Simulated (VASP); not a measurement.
# MoS₂: relaxation with set parts of the cell free

MoS₂, sheet, 3 atoms in the cell. PBE, constrained relaxation; PAW potentials S, Mo_sv (PBE set).

Vacuum at the start (Å): 20.

## Input

INCAR.step1:
```
ALGO     = Normal         # electronic algorithm
EDIFF    = 1E-7           # SCF threshold, eV
EDIFFG   = -0.005         # ionic threshold
ENCUT    = 450            # plane-wave cutoff, eV
IBRION   = 2              # ionic algorithm
ISIF     = 3              # what is computed and relaxed
ISMEAR   = 1              # smearing method
ISYM     = 0            
KPAR     = 2            
LASPH    = True           # aspherical terms in the spheres
LATTICE_CONSTRAINTS= .TRUE. .TRUE. .FALSE.
LCHARG   = False          # write CHGCAR
LREAL    = False          # projectors in reciprocal space
LWAVE    = False          # write WAVECAR
NELM     = 100            # most SCF steps
NSW      = 50             # ionic steps
POTIM    = 0.5            # step
PREC     = Accurate       # precision mode
SIGMA    = 0.1            # smearing width, eV
```

INCAR.step3, as INCAR.step1 but for:
```
- EDIFFG = -0.005
- IBRION = 2
- ISIF = 3
- LATTICE_CONSTRAINTS = .TRUE. .TRUE. .FALSE.
- NSW = 50
- POTIM = 0.5
+ ISIF = 2
+ NSW = 0
```

KPOINTS:
```
Automatic mesh
0
Gamma
  11 11 1
  0 0 0
```

POSCAR.step1:
```
MoS2
1.0
    3.2344200000      0.0000000000      0.0000000000
    1.6172100000      2.8010900000      0.0000000000
    0.0000000000      0.0000000000     23.0601770000
S Mo
2 1
Direct
    0.0059250000      0.0004390000      0.4336560100
    0.6602320000      0.6678100000      0.5663599700
    0.3338420000      0.3317500000      0.4999840200
```

POSCAR.step3:
```
MoS2
1.0
    3.1860901137      0.0007673521      0.0000000000
    1.5937088219      2.7596950300      0.0000000000
    0.0000000000      0.0000000000     23.0601770000
S Mo
2 1
Direct
    0.0001856777      0.9999830070      0.4311197580
    0.6664374098      0.6666744033      0.5688791342
    0.3333759125      0.3333415896      0.5000011078
```

Commands (each step's output is kept before the next begins):
```
cat potpaw_PBE.64/S/POTCAR potpaw_PBE.64/Mo_sv/POTCAR > POTCAR
cp INCAR.step1 INCAR
cp POSCAR.step1 POSCAR
mpirun -np 4 vasp_std > vasp.out
cp CONTCAR POSCAR
mpirun -np 4 vasp_std > vasp.out
# POSCAR: the CONTCAR of the step before
cp INCAR.step3 INCAR
cp POSCAR.step3 POSCAR
mpirun -np 4 vasp_std > vasp.out
```

## Result

- In-plane lengths a, b (Å): 3.1861, 3.1868
- Volume (Å³/atom): 67.577
- Cell lengths a, b, c (Å): 3.1861, 3.1868, 23.0602
- Cell angles (degrees): 90.00, 90.00, 59.98
- Pressure in a fresh run at the final cell (GPa): -0.02
- Pressure printed at the end of the relaxation (GPa): -0.02
- Volume after each relaxation (Å³/atom): 67.577, 67.577
- Ionic steps of each relaxation: 10, 1
- Ionic steps, all stages: 12
- Electronic steps, all stages: 158

VASP 6.6.1 took 256 s on 4 cores (Intel Xeon Platinum 8488C (Sapphire Rapids)), a shared host.
